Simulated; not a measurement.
## ZrO₂: a kink in the gap at zero strain

ZrO₂, Fm-3m, a = 5.064 Å. This isn't the usual stable structure of the compound. The program: PBEsol, PAW, 420 eV, Γ-centred 6×6×6 mesh on 6 atoms, Gaussian smearing 0.02 eV; no spin polarisation. Series: biaxial strain in the a-b plane, c and atoms relaxed; x is the strain in per cent. The axes a, b, c are those of the computed cell (3.581, 3.581, 5.064 Å), along [1 1 0], [-1 1 0], [0 0 1] of the cell named above. The gap is sought over the whole zone.

| x (%) | gap y (eV) |
| --- | --- |
| -4.5 | 2.712 |
| -3.0 | 2.981 |
| -1.5 | 3.185 |
| 0.0 | 3.329 |
| 1.5 | 3.017 |
| 3.0 | 2.717 |
| 4.5 | ? |

Is one smooth curve through all rows a fair model? Fit what is, and predict the missing gap.

No: the slope next to zero is 9.6 eV per unit strain under compression and -20.8 under tension. An edge lies in valleys that are equivalent at zero strain; strain shifts them apart, and each sign of strain brings another set to the edge. Lines through each side, zero included: y = 3.327 − 0.2040 x (tension), y = 3.360 + 0.1370 x (compression). At x = 4.5 the first gives 2.409 eV. The run gave 2.430 eV, so the fit is 0.021 eV too low, 2.3 % of the span of the series, against an rms of 0.003 eV on the fitted rows. The row lies outside the fitted range. The branch bends, which a line through the inner rows can't show.

Semilocal functionals give gaps under the measured ones; changes of the gap mostly carry over better.

Time and hardware: 14 of the runs behind this (inputs of 6 atoms) took 5.8 to 61 s of wall time each (median 20 s), on one thread of AMD EPYC (Zen 3). Of these: PBEsol single point, 5.8 s; PBEsol cell relaxation (6 runs), 35 to 61 s each. This isn't a like-for-like benchmark. The hosts were shared, so the times are rough. The program was a development build.
